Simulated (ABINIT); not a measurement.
# TiTe (P6_3/mmc) in ABINIT: band structure with r2SCAN

Aim: the band structure of TiTe with r2SCAN.

Everything below comes from runs of ABINIT 10.8.3 (patched build). Logs are shortened: lines on timing, memory, paths and dates and some standing lists are left out, and cuts for length are marked. The log counts tension as positive stress, the text compression.

## Step 1: Starting point

Symmetry: P6_3/mmc, No. 194, hexagonal system. The conventional cell has a = 3.842 Å, b = 3.842 Å, c = 6.403 Å, α = 90.00°, β = 90.00°, γ = 120.00°. Around Te (site symmetry -6m2) lie 6 Ti at 2.74 Å. Ti (site symmetry -3m) has 6 Te at 2.74 Å as nearest neighbours.

## Step 2: Band structure, r2SCAN

Contents of run.abi:

```
# Datasets: ground state, then fixed potential
ndtset 2

# Pseudopotentials
pp_dirpath "./"
pseudos "Te.GGA_PBE-JTH.xml, Ti.GGA_PBE-JTH.xml"

# Structure
acell 3*1.0
rprim
     7.2603277708     0.0000000000     0.0000000000
    -3.6301638854     6.2876282892     0.0000000000
     0.0000000000     0.0000000000    12.0999163760
ntypat 2
znucl 52 22
natom 4
typat 1 1 2 2
xred
     0.6666666667     0.3333333333     0.7500000000
     0.3333333333     0.6666666667     0.2500000000
     0.0000000000     0.0000000000     0.5000000000
     0.0000000000     0.0000000000     0.0000000000

# Plane-wave basis
ecut 18.0
pawecutdg 36.0

# Exchange and correlation
ixc -497498
usekden 1
pawxcdev 0

# Bands and occupations
occopt 3
tsmear 0.00183747

# SCF cycle
nstep 100

# Output
iomode 3
prtwf 0
prteig 0
prtebands 0
enunit 1
prtden1 1
prtkden1 1

# Dataset 1
kptopt1 1
ngkpt1 8 8 4
nshiftk1 1
shiftk1 0.0 0.0 0.0
nband1 22
tolvrs1 1.0e-7

# Dataset 2: bands along G-M-K-G-A-L-H-A
iscf2 -2
getden2 1
getkden2 1
nband2 28
nbdbuf2 4
tolwfr2 1.0e-11
kptopt2 -7
ndivsm2 6
prteig2 1
prtvol2 -3
kptbounds2
     0.0000000000     0.0000000000     0.0000000000
     0.5000000000     0.0000000000     0.0000000000
     0.3333333333     0.3333333333     0.0000000000
     0.0000000000     0.0000000000     0.0000000000
     0.0000000000     0.0000000000     0.5000000000
     0.5000000000     0.0000000000     0.5000000000
     0.3333333333     0.3333333333     0.5000000000
     0.0000000000     0.0000000000     0.5000000000
```

Potentials or basis: JTH PAW PBE v2.0.

Command:

```
> abinit run.abi > log 2>&1
```

run.abo:

```text
.Version 10.8.3 of ABINIT
 DATASET    1 : space group P6_3/m m c (#194); Bravais hP (primitive hexag.)
================================================================================
 Values of the parameters that define the memory need for DATASET  1.
     intxc =       0    ionmov =       0      iscf =      17    lmnmax =      18
     lnmax =       6     mgfft =      48  mpssoang =       3    mqgrid =    3269
     natom =       4  nloc_mem =       2    nspden =       1   nspinor =       1
    nsppol =       1      nsym =      24    n1xccc =       1    ntypat =       2
    occopt =       3   xclevel =       2
       mpw =        2030          nfft =       43200          nkpt =          30
 PAW method is used; the additional fine FFT grid is defined by:
   mgfftf=        72    nfftf =    115200
================================================================================
================================================================================

 DATASET    2 : space group P6_3/m m c (#194); Bravais hP (primitive hexag.)
================================================================================
 Values of the parameters that define the memory need for DATASET  2.
     intxc =       0    ionmov =       0      iscf =      -2    lmnmax =      18
     lnmax =       6     mgfft =      48  mpssoang =       3    mqgrid =    3269
     natom =       4  nloc_mem =       2    nspden =       1   nspinor =       1
    nsppol =       1      nsym =      24    n1xccc =       1    ntypat =       2
    occopt =       3   xclevel =       2
       mpw =        2034          nfft =       43200          nkpt =          71
 PAW method is used; the additional fine FFT grid is defined by:
   mgfftf=        72    nfftf =    115200
================================================================================
================================================================================

--------------------------------------------------------------------------------
------------- Echo of variables that govern the present computation ------------
--------------------------------------------------------------------------------
 -outvars: echo values of preprocessed input variables --------
            acell      1.0000000000E+00  1.0000000000E+00  1.0000000000E+00 Bohr
              amu      1.27600000E+02  4.78800000E+01
             ecut      1.80000000E+01 Hartree
           enunit           1
           getden1          0
           getden2          1
          getkden1          0
          getkden2          1
             iscf1         17
             iscf2         -2
              ixc     -497498
           jdtset        1    2
           kptopt1          1
           kptopt2         -7
         kptrlatt        8    0    0      0    8    0      0    0    4
          kptrlen1     4.83996655E+01
          kptrlen2     3.00000000E+01
            natom           4
            nband1         22
            nband2         28
           nbdbuf1          0
           nbdbuf2          4
           ndtset           2
           ndivsm1          0
           ndivsm2          6
            ngfft          30      30      48
          ngfftdg          40      40      72
             nkpt1         30
             nkpt2         71
            nstep         100
             nsym          24
           ntypat           2
           occopt           3
        pawecutdg      3.60000000E+01 Hartree
         pawxcdev           0
        prtebands           0
           prteig1          0
           prteig2          1
          prtkden           1
           prtvol1          0
           prtvol2         -3
            prtwf           0
            rprim      7.2603277708E+00  0.0000000000E+00  0.0000000000E+00
                      -3.6301638854E+00  6.2876282892E+00  0.0000000000E+00
                       0.0000000000E+00  0.0000000000E+00  1.2099916376E+01
           shiftk1     0.00000000E+00  0.00000000E+00  0.00000000E+00
           shiftk2     5.00000000E-01  5.00000000E-01  5.00000000E-01
[... 982 lines left out ...]
  6.9931E-02  6.9931E-02  1.7095E-01  1.7095E-01
 Non-SCF case, kpt   71 (  0.00000  0.00000  0.50000), residuals and eigenvalues=
  9.07E-12  3.95E-12  2.54E-12  3.67E-12  2.16E-12  6.29E-12  2.32E-12  6.46E-12
  5.75E-12  9.42E-12  3.04E-12  9.01E-12  5.23E-12  6.70E-12  8.11E-12  8.21E-12
  9.95E-13  2.24E-12  7.05E-12  7.65E-12  1.50E-12  3.54E-12  3.70E-12  6.38E-12
  7.50E-12  8.03E-12  2.32E-11  2.10E-11
 -2.2251E+00 -2.2251E+00 -1.3169E+00 -1.3169E+00 -1.3169E+00 -1.3169E+00
 -1.3138E+00 -1.3138E+00 -5.4356E-01 -5.4356E-01 -2.1596E-01 -2.1596E-01
 -1.4355E-01 -1.4355E-01 -1.4355E-01 -1.4355E-01 -2.8618E-02 -2.8618E-02
 -2.8618E-02 -2.8618E-02 -1.5541E-02 -1.5541E-02  6.9703E-02  6.9703E-02
  6.9703E-02  6.9703E-02  1.6679E-01  1.6679E-01

Result for kinetic energy density :

--------------------------------------------------------------------------------
 Total kinetic energy density [Ha/Bohr^3]
)     Maximum=    1.2025E+00  at reduced coord.    0.0000    0.0000    0.5000
)     Minimum=    3.6302E-03  at reduced coord.    0.6500    0.3250    0.1250
   Integrated=    2.0853E+01
--------------------------------------------------------------------------------

--- !ResultsGS
iteration_state: {dtset: 2, }
comment   : Summary of ground state results
lattice_vectors:
- [  7.2603278,   0.0000000,   0.0000000, ]
- [ -3.6301639,   6.2876283,   0.0000000, ]
- [  0.0000000,   0.0000000,  12.0999164, ]
lattice_lengths: [   7.26033,    7.26033,   12.09992, ]
lattice_angles: [ 90.000,  90.000, 120.000, ] # degrees, (23, 13, 12)
lattice_volume:   5.5236411E+02
convergence: {deltae:  0.000E+00, res2:  0.000E+00, residm:  9.997E-12, diffor:  0.000E+00, }
etotal    :  -8.15957202E+01
entropy   :   0.00000000E+00
fermie    :  -2.58879944E-02
cartesian_stress_tensor: null
pressure_GPa: null
xred      :
- [  6.6667E-01,   3.3333E-01,   7.5000E-01, Te]
- [  3.3333E-01,   6.6667E-01,   2.5000E-01, Te]
- [  0.0000E+00,   0.0000E+00,   5.0000E-01, Ti]
- [  0.0000E+00,   0.0000E+00,   2.7756E-17, Ti]
cartesian_forces: null
force_length_stats: {min: null, max: null, mean: null, }
...

 Integrated electronic density in atomic spheres:
 ------------------------------------------------
 Atom  Sphere_radius  Integrated_density
    1        2.31107          3.28688988
    2        2.31107          3.28688988
    3        2.30803         10.21734703
    4        2.30803         10.21734703

================================================================================

 ----iterations are completed or convergence reached----

 Mean square residual over all n,k,spin=   56.533E-13; max=  99.972E-13
 reduced coordinates (array xred) for    4 atoms
       0.666666666667      0.333333333333      0.750000000000
       0.333333333333      0.666666666667      0.250000000000
       0.000000000000      0.000000000000      0.500000000000
       0.000000000000      0.000000000000      0.000000000000

 cartesian coordinates (angstrom) at end:
    1      1.92099999869354     1.10908986633880     4.80224999675051
    2     -0.00000000000000     2.21817973267760     1.60074999891684
    3      0.00000000000000     0.00000000000000     3.20149999783367
    4      0.00000000000000     0.00000000000000     0.00000000000000
 length scales=  1.000000000000  1.000000000000  1.000000000000 bohr
              =  0.529177210544  0.529177210544  0.529177210544 angstroms
 Eigenvalues (   eV  ) for nkpt=  71  k points:
 kpt#   1, nband= 28, wtk=  1.00000, kpt=  0.0000  0.0000  0.0000 (reduced coord)
 -60.55638  -60.54182  -35.84478  -35.84478  -35.83929  -35.82519  -35.82519  -35.66132
 -15.54441  -13.68557   -8.34455   -4.76510   -4.76510   -2.48714   -2.07796   -1.86144
  -1.86144   -1.35161   -1.35161   -1.19267   -1.19267    0.33437    0.33437    1.68774
   2.51217    3.49252    3.49252    4.39828
 kpt#   2, nband= 28, wtk=  1.00000, kpt=  0.0417  0.0000  0.0000 (reduced coord)
 -60.55633  -60.54178  -35.84561  -35.84497  -35.83905  -35.82587  -35.82535  -35.66122
 -15.52359  -13.67994   -8.31893   -4.80604   -4.76406   -2.58036   -2.25963   -2.05994
  -2.04886   -1.18562   -1.17604   -1.15214   -1.01520    0.33192    0.34789    1.68512
   2.51107    3.40781    3.49392    4.50539
 kpt#   3, nband= 28, wtk=  1.00000, kpt=  0.0833  0.0000  0.0000 (reduced coord)
 -60.55619  -60.54165  -35.84805  -35.84552  -35.83834  -35.82785  -35.82580  -35.66094
 -15.46158  -13.66343   -8.24257   -4.92437   -4.76129   -2.96110   -2.61005   -2.38686
  -2.20648   -1.12670   -0.96158   -0.82590   -0.69698    0.32489    0.40761    1.67689
   2.46044    3.22164    3.52328    4.83912
 kpt#   4, nband= 28, wtk=  1.00000, kpt=  0.1250  0.0000  0.0000 (reduced coord)
 -60.55596  -60.54145  -35.85193  -35.84641  -35.83720  -35.83101  -35.82652  -35.66048
[... 324 lines left out ...]
 -60.54890  -60.54890  -35.83835  -35.83835  -35.83578  -35.83578  -35.75017  -35.75017
 -14.71814  -14.71814   -5.92051   -5.92051   -4.12503   -4.12503   -3.95574   -3.95574
  -0.87945   -0.87945   -0.78678   -0.78678   -0.21744   -0.21744    1.66015    1.66015
   1.91796    1.91796    4.93700    4.93700
 kpt#  70, nband= 28, wtk=  1.00000, kpt=  0.0256  0.0256  0.5000 (reduced coord)
 -60.54905  -60.54905  -35.83586  -35.83586  -35.83519  -35.83519  -35.75075  -35.75075
 -14.77263  -14.77263   -5.88614   -5.88614   -3.96695   -3.96695   -3.91787   -3.91787
  -0.80646   -0.80646   -0.77854   -0.77854   -0.36874   -0.36874    1.82717    1.82717
   1.90292    1.90292    4.65189    4.65189
 kpt#  71, nband= 28, wtk=  1.00000, kpt=  0.0000  0.0000  0.5000 (reduced coord)
 -60.54911  -60.54911  -35.83499  -35.83499  -35.83499  -35.83499  -35.75094  -35.75094
 -14.79103  -14.79103   -5.87657   -5.87657   -3.90608   -3.90608   -3.90608   -3.90608
  -0.77874   -0.77874   -0.77874   -0.77874   -0.42289   -0.42289    1.89670    1.89670
   1.89670    1.89670    4.53858    4.53858

== END DATASET(S) ==============================================================
================================================================================

 -outvars: echo values of variables after computation  --------
            acell      1.0000000000E+00  1.0000000000E+00  1.0000000000E+00 Bohr
           etotal1    -8.1595720155E+01
            fcart1    -1.8543551394E-28 -1.0706124389E-28 -0.0000000000E+00
                       2.5960971952E-28  1.4988574145E-28 -0.0000000000E+00
                      -3.7087102789E-29 -2.1412248779E-29 -0.0000000000E+00
                      -3.7087102789E-29 -2.1412248779E-29 -0.0000000000E+00
            rprim      7.2603277708E+00  0.0000000000E+00  0.0000000000E+00
                      -3.6301638854E+00  6.2876282892E+00  0.0000000000E+00
                       0.0000000000E+00  0.0000000000E+00  1.2099916376E+01
           strten1    -1.8420803667E-04 -1.8420803551E-04 -3.6217098318E-04
                       0.0000000000E+00  0.0000000000E+00  0.0000000000E+00
           xangst      1.9209999987E+00  1.1090898663E+00  4.8022499968E+00
                      -2.7635188130E-17  2.2181797327E+00  1.6007499989E+00
                       0.0000000000E+00  0.0000000000E+00  3.2014999978E+00
                       0.0000000000E+00  0.0000000000E+00  1.7771895055E-16
             xred      6.6666666667E-01  3.3333333333E-01  7.5000000000E-01
                       3.3333333333E-01  6.6666666667E-01  2.5000000000E-01
                       0.0000000000E+00  0.0000000000E+00  5.0000000000E-01
                       0.0000000000E+00  0.0000000000E+00  2.7755575616E-17
 Calculation completed.
```

Wall time 6.5 min (1 thread of Arm Neoverse V2, shared host); peak memory 0.22 GiB.

What came out:

| Quantity | Value |
| --- | --- |
| Free energy | -2220.3327 eV |
| Pressure | 7.2 GPa |
| Band gap on the k mesh | none (metal or under the smearing width) |
| Valence electrons inside the program's atomic spheres | Te 3.29; Ti 10.22 |

Levels at the corners of the path, in eV from the Fermi level:
| point | band 14 | band 15 | band 16 | band 17 | band 18 | band 19 | band 20 | band 21 | band 22 | band 23 |
| --- | --- | --- | --- | --- | --- | --- | --- | --- | --- | --- |
| Γ | -1.78 | -1.37 | -1.16 | -1.16 | -0.65 | -0.65 | -0.49 | -0.49 | 1.04 | 1.04 |
| M | -4.92 | -4.17 | -3.40 | -2.04 | -0.06 | 0.60 | 0.77 | 0.91 | 1.16 | 1.50 |
| K | -4.76 | -4.76 | -4.44 | -0.10 | 0.44 | 0.44 | 0.46 | 0.46 | 0.94 | 1.85 |
| Γ | -1.78 | -1.37 | -1.16 | -1.16 | -0.65 | -0.65 | -0.49 | -0.49 | 1.04 | 1.04 |
| A | -3.20 | -3.20 | -3.20 | -0.07 | -0.07 | -0.07 | -0.07 | 0.28 | 0.28 | 2.60 |
| L | -4.20 | -3.82 | -3.82 | -0.99 | -0.99 | 0.91 | 0.91 | 1.16 | 1.16 | 1.81 |
| H | -5.75 | -4.14 | -4.14 | -0.30 | -0.30 | 0.50 | 0.50 | 1.30 | 1.30 | 1.35 |
| A | -3.20 | -3.20 | -3.20 | -0.07 | -0.07 | -0.07 | -0.07 | 0.28 | 0.28 | 2.60 |

Caveat: totals of a meta-GGA on PAW files have another zero than those of a GGA; the PAW data sets were made with another functional, which shifts forces and pressure a little; spin-orbit coupling is left out, which moves the levels of the heavy elements.
